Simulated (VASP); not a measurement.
# HfS2 (P-3m1) in VASP: settings compared, part 2 of 2

VASP 6.6.1.

## 3. Band structure, PBE, spin-orbit coupling, no magnetisation

File INCAR:

```
SYSTEM = HfS2
ALGO = Fast ; EDIFF = 1E-7
ENCUT = 520 ; GGA = PE
GGA_COMPAT = .False. ; ISIF = 2
ISMEAR = -1 ; LASPH = .True.
LCHARG = .False. ; LMAXMIX = 4
LORBIT = 11 ; LREAL = .False.
LSORBIT = .True. ; LWAVE = .False.
MAGMOM = 0 0 0 0 0 0 0 0 0 ; NBANDS = 35
NELM = 100 ; PREC = Accurate
SIGMA = 0.05
```

File KPOINTS:

```
k-points
0
Gamma
  6 6 4
  0 0 0
```

File POSCAR:

```
HfS2
1.0
    3.6396641800      0.0000000000      0.0000000000
   -1.8198320900      3.1520416411      0.0000000000
    0.0000000000      0.0000000000      6.0555624700
Hf S
1 2
Direct
    0.0000000000      0.0000000000      0.0000000000
    0.3333333333      0.6666666667      0.2360479500
    0.6666666667      0.3333333333      0.7639520500
```

File KPOINTS_OPT:

```
path GMKGALHA,LM,KH
10
line-mode
reciprocal
 0.0000000000  0.0000000000  0.0000000000  G
 0.5000000000  0.0000000000  0.0000000000  M

 0.5000000000  0.0000000000  0.0000000000  M
 0.3333333333  0.3333333333  0.0000000000  K

 0.3333333333  0.3333333333  0.0000000000  K
 0.0000000000  0.0000000000  0.0000000000  G

 0.0000000000  0.0000000000  0.0000000000  G
 0.0000000000  0.0000000000  0.5000000000  A

 0.0000000000  0.0000000000  0.5000000000  A
 0.5000000000  0.0000000000  0.5000000000  L

 0.5000000000  0.0000000000  0.5000000000  L
 0.3333333333  0.3333333333  0.5000000000  H

 0.3333333333  0.3333333333  0.5000000000  H
 0.0000000000  0.0000000000  0.5000000000  A

 0.5000000000  0.0000000000  0.5000000000  L
 0.5000000000  0.0000000000  0.0000000000  M

 0.3333333333  0.3333333333  0.0000000000  K
 0.3333333333  0.3333333333  0.5000000000  H
```

Potentials or basis: VASP PAW PBE potentials, release 64 (Hf_pv, S).

The run is started by

```bash
> cat potpaw_PBE.64/Hf_pv/POTCAR potpaw_PBE.64/S/POTCAR > POTCAR
> mpirun -np 1 vasp_ncl > vasp.out
```

OUTCAR:

```text
SYSTEM = HfS2
   EDIFF = 1E-7
   ENCUT = 520
   GGA = PE
   ISIF = 2
   ISMEAR = -1
   LASPH = .True.
   LORBIT = 11
   LREAL = .False.
   LSORBIT = .True.
   NELM = 100
   PREC = Accurate

 ion  position               nearest neighbor table
   1  0.000  0.000  0.000-   2 2.54   3 2.54   2 2.54   3 2.54   3 2.54   2 2.54
   2  0.333  0.667  0.236-   1 2.54   1 2.54   1 2.54
   3  0.667  0.333  0.764-   1 2.54   1 2.54   1 2.54

  LATTYP: Found a hexagonal cell.
 ALAT       =     3.6396641800
 C/A-ratio  =     1.6637695596

  Lattice vectors:

 A1 = (   3.6396641800,   0.0000000000,   0.0000000000)
 A2 = (  -1.8198320900,   3.1520416411,   0.0000000000)
 A3 = (   0.0000000000,   0.0000000000,   6.0555624700)

Analysis of symmetry for initial positions (statically):
=====================================================================
 Subroutine PRICEL returns:
 Original cell was already a primitive cell.

 Routine SETGRP: Setting up the symmetry group for a
 hexagonal supercell.

 Subroutine GETGRP returns: Found 12 space group operations
 (whereof 12 operations were pure point group operations)
 out of a pool of 24 trial point group operations.

The static configuration has the point symmetry D_3d.

Analysis of symmetry for dynamics (positions and initial velocities):
=====================================================================
 Subroutine PRICEL returns:
 Original cell was already a primitive cell.

 Routine SETGRP: Setting up the symmetry group for a
 hexagonal supercell.

 Subroutine GETGRP returns: Found 12 space group operations
 (whereof 12 operations were pure point group operations)
 out of a pool of 24 trial point group operations.

The dynamic configuration has the point symmetry D_3d.

Analysis of structural, dynamic, and magnetic symmetry:
[... 1080 lines left out ...]
 POSITION                                       TOTAL-FORCE (eV/Angst)
 -----------------------------------------------------------------------------------
      0.00000      0.00000      0.00000        -0.000000      0.000000      0.000000
     -0.00000      2.10136      1.42940        -0.000000      0.000000      0.144777
      1.81983      1.05068      4.62616         0.000000     -0.000000     -0.144777
 -----------------------------------------------------------------------------------
    total drift:                                0.000000     -0.000000      0.000000

  FREE ENERGIE OF THE ION-ELECTRON SYSTEM (eV)
  ---------------------------------------------------
  free  energy   TOTEN  =       -23.5530306526 eV

  energy  without entropy=      -23.5530298539  energy(sigma->0) =      -23.55303025

 Spin-Orbit-Coupling matrix elements

 Ion:    1  E_soc:     -1.2863993
 l=   1
     0.0000000    -0.2081879    -0.2085167
    -0.2081879     0.0000000    -0.2081879
    -0.2085167    -0.2081879     0.0000000
 l=   2
     0.0000000    -0.0013372     0.0000000    -0.0013372    -0.0046144
    -0.0013372     0.0000000    -0.0033876    -0.0015688    -0.0013372
     0.0000000    -0.0033876     0.0000000    -0.0033876     0.0000000
    -0.0013372    -0.0015688    -0.0033876     0.0000000    -0.0013372
    -0.0046144    -0.0013372     0.0000000    -0.0013372     0.0000000
 l=   3
     0.0000000     0.0000000     0.0000000     0.0000000     0.0000000     0.0000000     0.0000000
     0.0000000     0.0000000     0.0000000     0.0000000     0.0000000     0.0000000     0.0000000
     0.0000000     0.0000000     0.0000000     0.0000000     0.0000000     0.0000000     0.0000000
     0.0000000     0.0000000     0.0000000     0.0000000     0.0000000     0.0000000     0.0000000
[... 29 lines left out ...]
 l=   2
     0.0000000     0.0000000     0.0000000     0.0000000     0.0000000
     0.0000000     0.0000000     0.0000000     0.0000000     0.0000000
     0.0000000     0.0000000     0.0000000     0.0000000     0.0000000
     0.0000000     0.0000000     0.0000000     0.0000000     0.0000000
     0.0000000     0.0000000     0.0000000     0.0000000     0.0000000
 l=   3
     0.0000000     0.0000000     0.0000000     0.0000000     0.0000000     0.0000000     0.0000000
     0.0000000     0.0000000     0.0000000     0.0000000     0.0000000     0.0000000     0.0000000
     0.0000000     0.0000000     0.0000000     0.0000000     0.0000000     0.0000000     0.0000000
     0.0000000     0.0000000     0.0000000     0.0000000     0.0000000     0.0000000     0.0000000
     0.0000000     0.0000000     0.0000000     0.0000000     0.0000000     0.0000000     0.0000000
     0.0000000     0.0000000     0.0000000     0.0000000     0.0000000     0.0000000     0.0000000
     0.0000000     0.0000000     0.0000000     0.0000000     0.0000000     0.0000000     0.0000000

 total charge

# of ion       s       p       d       tot
------------------------------------------
    1        0.310   6.579   1.439   8.329
    2        1.341   2.434   0.000   3.775
    3        1.341   2.434   0.000   3.775
--------------------------------------------------
tot          2.992  11.448   1.439  15.879

 magnetization (x)

# of ion       s       p       d       tot
------------------------------------------
    1       -0.000   0.000   0.000  -0.000
    2       -0.000   0.000   0.000  -0.000
    3       -0.000   0.000   0.000  -0.000
--------------------------------------------------
tot         -0.000   0.000   0.000  -0.000

 magnetization (y)

# of ion       s       p       d       tot
------------------------------------------
    1        0.000   0.000   0.000   0.000
    2        0.000   0.000   0.000   0.000
    3        0.000  -0.000   0.000  -0.000
--------------------------------------------------
tot          0.000  -0.000   0.000  -0.000

 magnetization (z)

# of ion       s       p       d       tot
------------------------------------------
    1       -0.000   0.000  -0.000  -0.000
    2        0.000   0.000   0.000   0.000
    3        0.000   0.000   0.000   0.000
--------------------------------------------------
tot         -0.000   0.000  -0.000  -0.000
```

stdout:

```text
POSCAR found type information on POSCAR HfS
 POSCAR found :  2 types and       3 ions
 scaLAPACK will be used
 LDA part: xc-table for (Slater+PW92), standard interpolation
 POSCAR, INCAR and KPOINTS ok, starting setup
 FFT: planning ... GRIDC
 FFT: planning ... GRID_SOFT
 FFT: planning ... GRID
 WAVECAR not read
 entering main loop
 Start KPOINTS_OPT (optional k-point list driver)
k-point batch [1-24\90]
k-point batch [25-48\90]
k-point batch [49-72\90]
k-point batch [73-90\90]
```

Results:

```
Free energy                                           : -23.5530 eV
Pressure                                              : 1.4 GPa
Largest force                                         : 0.145 eV/Å
Valence electrons inside the program's atomic spheres : Hf 8.33; S 3.77
```

Forces on the atoms (eV/Å):
```
Hf   0.000  0.000  0.000
S    0.000  0.000  0.145
S    0.000  0.000 -0.145
```

Caveat: this functional lacks dispersion, which binds the layers, so the pressure and a relaxed spacing across them are unreliable.

## 4. Band structure, LDA

File INCAR:

```
SYSTEM = HfS2
ALGO = Fast
EDIFF = 1E-6
ENCUT = 520
GGA = CA
ISIF = 2
ISMEAR = -1
LASPH = .TRUE.
LCHARG = .FALSE.
LMAXMIX = 4
LREAL = .FALSE.
LWAVE = .FALSE.
NELM = 80
PREC = Accurate
SIGMA = 0.05
```

File KPOINTS:

```
k-points
0
G
  8 8 5
  0 0 0
```

POSCAR is that of step 3.

KPOINTS_OPT is that of step 3.

Potentials or basis: VASP PAW LDA potentials, release 64 (Hf_pv, S).

The run is started by

```bash
> cat potpaw_LDA.64/Hf_pv/POTCAR potpaw_LDA.64/S/POTCAR > POTCAR
> mpirun -np 1 vasp_std > vasp.out
```

It converged, with:

```
Free energy             : -24.8064 eV
Pressure                : -4.2 GPa
Largest force           : 0.251 eV/Å
Band gap on the k mesh  : 1.06 eV, indirect (least direct gap 1.77 eV)
Band gap along the path : 1.03 eV, indirect (least direct gap 1.83 eV)
```

Forces in eV/Å, atoms in the order of the input:
```
Hf   0.000  0.000  0.000
S    0.000  0.000 -0.251
S    0.000  0.000  0.251
```

Stress tensor (GPa, compression positive):
```
-4.81  0.00  0.00
 0.00 -4.81  0.00
 0.00  0.00 -3.06
```

Levels at the corners of the path, in eV from the valence-band top:
```csv
point,band 9,band 10,band 11,band 12,band 13,band 14
Γ,-0.07,-0.03,-0.03,1.87,1.87,2.53
M,-2.44,-1.78,-1.23,1.19,3.89,3.90
M,-2.44,-1.78,-1.23,1.19,3.89,3.90
K,-2.05,-2.05,-1.62,2.45,3.61,3.61
K,-2.05,-2.05,-1.62,2.45,3.61,3.61
Γ,-0.07,-0.03,-0.03,1.87,1.87,2.53
Γ,-0.07,-0.03,-0.03,1.87,1.87,2.53
A,-1.68,-0.12,-0.12,1.84,1.84,2.79
A,-1.68,-0.12,-0.12,1.84,1.84,2.79
L,-2.31,-1.04,-0.90,1.03,3.88,3.94
L,-2.31,-1.04,-0.90,1.03,3.88,3.94
H,-2.04,-1.77,-1.77,2.61,3.30,3.30
H,-2.04,-1.77,-1.77,2.61,3.30,3.30
A,-1.68,-0.12,-0.12,1.84,1.84,2.79
L,-2.31,-1.04,-0.90,1.03,3.88,3.94
M,-2.44,-1.78,-1.23,1.19,3.89,3.90
K,-2.05,-2.05,-1.62,2.45,3.61,3.61
H,-2.04,-1.77,-1.77,2.61,3.30,3.30
```

Caveat: spin-orbit coupling is left out, which moves the levels of the heavy elements.

## 5. Summary

```tsv
level	potentials or basis	spin	k mesh	further INCAR settings	gap on the mesh (eV)	pressure (GPa)	largest force (eV/Å)
PBE	VASP PAW PBE potentials, release 64 (Hf_pv, S)	off	8 × 8 × 5	ALGO = Normal; EDIFF = 1e-06	1.22	-	-
PBE	VASP PAW PBE potentials, release 64 (Hf_pv, S)	SOC, no magnetisation	6 × 6 × 4	ALGO = Fast; EDIFF = 1e-07; NBANDS = 35	-	1.4	0.14
LDA	VASP PAW LDA potentials, release 64 (Hf_pv, S)	off	8 × 8 × 5	ALGO = Fast; EDIFF = 1e-06	1.06	-4.2	0.25
```

Alike in all rows: task band structure; cell as given; cutoff (eV) 520; smearing fermi-dirac 0.05 eV.

Caveats: spin-orbit coupling is left out, which moves the levels of the heavy elements (some runs); this functional lacks dispersion, which binds the layers, so the pressure and a relaxed spacing across them are unreliable (some runs).

Absolute energies hang on the potentials; compare differences alone.

## 6. Comparison with measurements

Step 2. Against the measured gap of HfS2, 1.96 eV (indirect; quoted in “Stress-Tuned Optical Transitions in Layered 1T-MX2 (M= Hf, Zr, Sn; X= S, Se) Crystals”, 2022, arxiv:2210.12074), the calculated 1.20 eV is off by -0.76 eV. Spin-orbit coupling on Hf is left out. The value is that of PBE, without temperature or zero-point motion. Semilocal functionals fall short of measured gaps as a rule. The cell is a database's relaxed one, not the measured one, which moves gaps too.

Step 4. Measured gap of HfS2: 1.96 eV (indirect; quoted in “Stress-Tuned Optical Transitions in Layered 1T-MX2 (M=Hf, Zr, Sn; X=S, Se) Crystals”, 2022, pmc:9565717). This calculation gives 1.03 eV (-0.93 eV). Spin-orbit coupling on Hf is left out. The value is that of LDA, without temperature or zero-point motion. Semilocal functionals fall short of measured gaps as a rule. The cell is a database's relaxed one, not the measured one, which moves gaps too.
